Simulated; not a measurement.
Crystal: PdPt.

```
Pt Pd
1.0
     1.38340    0.79871    4.56037
    -1.38340    0.79871    4.56037
     0.00000   -1.59741    4.56037
Pt Pd
1 1
Direct
  0.50000 0.50000 0.50000
  0.00000 0.00000 0.00000
```

The cell comes from a database or a generator and needn't be the stable form of this composition.

```yaml
Program: an electronic-structure code
Task: single point
Functional: PBE
Potentials_or_basis: all-electron LAPW, scalar-relativistic
Cutoff: 272 eV (chosen from the basis error)
Basis_error_allowed: 0.001 eV/atom
k_mesh: 11 × 11 × 11
Occupations: fermi-dirac, width 0.05 eV
Spin: no spin polarisation
```

On this cell: pressure 4.3 GPa; largest force under 0.003 eV/Å; band gap on the k mesh none (metal or under the smearing width).

The same run follows on a disturbed copy (atoms moved at random, drawn with an rms of 0.05 Å):

```
CELL_PARAMETERS angstrom
1.38340 0.79871 4.56037
-1.38340 0.79871 4.56037
0.00000 -1.59741 4.56037
ATOMIC_POSITIONS crystal
Pt 0.50149 0.49910 0.50495
Pd 0.98729 0.01005 0.00339
```

Question: What does the disturbed cell give?

Answer: The energy (extrapolated to zero smearing) moves by +2.2 meV/atom; pressure 4.4 GPa; largest force 0.269 eV/Å; band gap on the k mesh none (metal or under the smearing width).

Forces on the atoms (eV/Å):
```
Pt  -0.091  0.000 -0.254
Pd   0.091  0.000  0.254
```

Stress tensor (GPa, compression positive):
```
 4.86 -0.04  0.06
-0.04  4.86 -0.03
 0.06 -0.03  3.40
```

Run times: of two timed runs behind this (PBE single point; inputs of 2 atoms), the shorter needed 2.2 min of wall time and the longer 17 min, on one thread of Arm Neoverse N1. Launch command: `dft run input.yaml --threads 1 --pin off --max-ram 3072MiB --backend cpu --events-out ev --progress --plain --runs-dir out`. The hosts were shared, so the times are rough. The program was a development build.
